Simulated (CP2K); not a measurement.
The system is KNbO3.

```
Nb K O
1.0
     4.02918    0.00000    0.00000
     0.00000    4.02918    0.00000
     0.00000    0.00000    4.02918
Nb K O
1 1 3
Direct
  0.50000 0.50000 0.50000
  0.00000 0.00000 0.00000
  0.50000 0.50000 0.00000
  0.50000 0.00000 0.50000
  0.00000 0.50000 0.50000
```

Measurements of this composition are mostly on another form, of space group No. 38.

Program: CP2K 2026.2. Alike in all runs: task single point; potentials or basis POTENTIAL_UZH Nb GTH-PBE-q13, K GTH-PBE-q9, O GTH-PBE-q6; DZVP-MOLOPT-PBE-GTH basis; no spin polarisation; cell as given; k mesh 7 × 7 × 7; smearing fermi-dirac 0.05 eV.

Question: Order these runs on this cell by their pressure, lowest first.
A. level optB88-vdW; cutoff of the non-local correlation (Ry) 300
B. level revPBE
C. level PBE
D. level LDA
E. level MS2

Answer: D (-6.6 GPa), E (-2.2 GPa), A (0.0 GPa), C (1.5 GPa), B (4.1 GPa).

Caveats: the basis of atomic orbitals isn't converged, which shifts pressures, moduli and gaps; the potentials were made for another functional, which shifts forces and pressure (some runs).

Wall-clock times with 5 atoms in the input: LDA single point, 2.3 min; PBE single point, 2.3 min; revPBE single point, 2.5 min; optB88-vdW single point, 3.3 min; MS2 single point, 5.8 min. They ran on one thread of Arm Neoverse N1. Each time covers all that its run computed. The hosts were shared with other jobs.
